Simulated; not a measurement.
CeSb: band structure with LDA+U

The system is CeSb.

```
Ce Sb
1.0
     0.00000    3.19950    3.19950
     3.19950    0.00000    3.19950
     3.19950    3.19950    0.00000
Ce Sb
1 1
Direct
  0.00000 0.00000 0.00000
  0.50000 0.50000 0.50000
```

```json
{"Program": "unnamed code", "Task": "band structure", "Functional": "LDA", "Potentials or basis": "built-in PAW", "Cutoff": "420 eV (not typed: the program's choice for these potentials)", "k mesh": "7 × 7 × 7", "Occupations": "fermi-dirac, width 0.05 eV", "Spin": "collinear spin, ferromagnetic start", "Starting moments": "[1.0, 0.0] μB", "Hubbard terms": "Ce f U = 1 eV", "Path": "[[\"G\", \"X\", \"W\", \"K\", \"G\", \"L\", \"U\", \"W\", \"L\", \"K\"], [\"U\", \"X\"]]", "Points for each segment of the path": "14", "Hubbard projectors": "ortho-atomic (the default)", "Double counting": "fll (the default)"}
```

```
Pressure               : -3.1 GPa
Band gap on the k mesh : none (metal or under the smearing width)
Net moment             : 0.93 μB per cell
Absolute moment        : 0.99 μB per cell
Site moments           : Ce +0.91; Sb -0.02 μB
```

Levels at the corners of the path, in eV from the Fermi level:
Spin up:
```tsv
point	band 11	band 12	band 13	band 14	band 15	band 16	band 17	band 18
Γ	-0.34	-0.27	-0.27	-0.09	0.74	0.80	0.80	0.92
X	-1.87	-0.88	-0.65	-0.61	0.21	0.65	0.74	0.83
W	-2.14	-1.75	-1.75	0.00	0.61	0.61	0.72	0.77
K	-2.22	-1.85	-1.35	-0.15	0.50	0.64	0.75	0.81
Γ	-0.34	-0.27	-0.27	-0.09	0.74	0.80	0.80	0.92
L	-3.65	-1.95	-1.95	-0.19	0.63	0.63	0.75	0.81
U	-2.22	-1.85	-1.35	-0.15	0.50	0.64	0.75	0.81
W	-2.14	-1.75	-1.75	0.00	0.61	0.61	0.72	0.77
L	-3.65	-1.95	-1.95	-0.19	0.63	0.63	0.75	0.81
K	-2.22	-1.85	-1.35	-0.15	0.50	0.64	0.75	0.81
U	-2.22	-1.85	-1.35	-0.15	0.50	0.64	0.75	0.81
X	-1.87	-0.88	-0.65	-0.61	0.21	0.65	0.74	0.83
```
Spin down:
```tsv
point	band 11	band 12	band 13	band 14	band 15	band 16
Γ	-0.14	-0.11	-0.11	0.97	1.08	1.08
X	-1.83	-0.55	-0.52	-0.49	1.14	1.21
W	-2.06	-1.69	-1.69	1.03	1.03	1.20
K	-2.15	-1.80	-1.27	0.69	1.12	1.22
Γ	-0.14	-0.11	-0.11	0.97	1.08	1.08
L	-3.60	-1.93	-1.88	1.06	1.10	1.22
U	-2.15	-1.80	-1.27	0.69	1.12	1.22
W	-2.06	-1.69	-1.69	1.03	1.03	1.20
L	-3.60	-1.93	-1.88	1.06	1.10	1.22
K	-2.15	-1.80	-1.27	0.69	1.12	1.22
U	-2.15	-1.80	-1.27	0.69	1.12	1.22
X	-1.83	-0.55	-0.52	-0.49	1.14	1.21
```

Eigenvalues of the final occupation matrices:
```tsv
site	spin	trace	eigenvalues
site 1	1	1.02	0.00 0.02 0.02 0.03 0.03 0.03 0.89
site 1	2	0.10	0.00 0.01 0.01 0.01 0.02 0.02 0.03
```

Wall time 31 s on 2 threads of AMD EPYC 9R45 96-Core Processor (Zen 5), on a shared host, peak memory 0.7 GiB.

Caveat: the magnetic or orbital state may not be the lowest; spin-orbit coupling is left out, which moves the levels of the heavy elements; the PAW data sets come from PBE, with cores solved anew for the run's functional, which leaves a small shift of forces and pressure. The state reached can hang on the start; a lower one may exist.
